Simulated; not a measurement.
Theory: DFT PBE, scalar-relativistic, plane waves, PAW. Cutoff 420 eV, Γ-centred meshes of about 0.25 Å⁻¹ or finer for metals and 0.3 Å⁻¹ for insulators (2π included), Gaussian smearing. No spin polarisation.

#1 is a structure of Be2B on record, a cell as deposited in COD. #2 is the lowest cell that a search over 26 trial structures found without seeing #1, relaxed at this level.

#1.

```cif
data_structure
_symmetry_space_group_name_H-M 'Fm-3m'
_symmetry_Int_Tables_number 225
_cell_length_a 4.6700
_cell_length_b 4.6700
_cell_length_c 4.6700
_cell_angle_alpha 90.000
_cell_angle_beta 90.000
_cell_angle_gamma 90.000
_cell_volume 101.85
loop_
_atom_site_label
_atom_site_type_symbol
_atom_site_symmetry_multiplicity
_atom_site_Wyckoff_symbol
_atom_site_fract_x
_atom_site_fract_y
_atom_site_fract_z
_atom_site_occupancy
Be1 Be 8 c 0.25000 0.75000 0.75000 1
B1 B 4 a 0.00000 0.00000 0.00000 1
```

#2.

```cif
data_structure
_symmetry_space_group_name_H-M 'Fm-3m'
_symmetry_Int_Tables_number 225
_cell_length_a 4.5693
_cell_length_b 4.5693
_cell_length_c 4.5693
_cell_angle_alpha 90.000
_cell_angle_beta 90.000
_cell_angle_gamma 90.000
_cell_volume 95.40
loop_
_atom_site_label
_atom_site_type_symbol
_atom_site_symmetry_multiplicity
_atom_site_Wyckoff_symbol
_atom_site_fract_x
_atom_site_fract_y
_atom_site_fract_z
_atom_site_occupancy
Be1 Be 8 c 0.25000 0.75000 0.75000 1
B1 B 4 a 0.00000 0.00000 0.00000 1
```

Problem. Did the search find #1's structure, and how do the energies compare once #1 is relaxed?

Solution. #1 relaxes into the same structure; its volume changes by −6.3 % to 7.95 Å³/atom. The two are level, and the search found it.

Some structure types and database cells were kept out of the candidates from the start, so a known form may be missing.

Time and hardware: 3 of the runs behind this (PBE cell relaxation; inputs of 3 atoms) needed 10 to 11 s of wall time each, on one thread of Arm Neoverse N1. Launch command: `dft run input.yaml --threads 1 --pin off --max-ram 2560MiB --backend cpu --events-out ev --progress --plain --runs-dir out`. The hosts were shared, so the times are rough. The program was a development build.
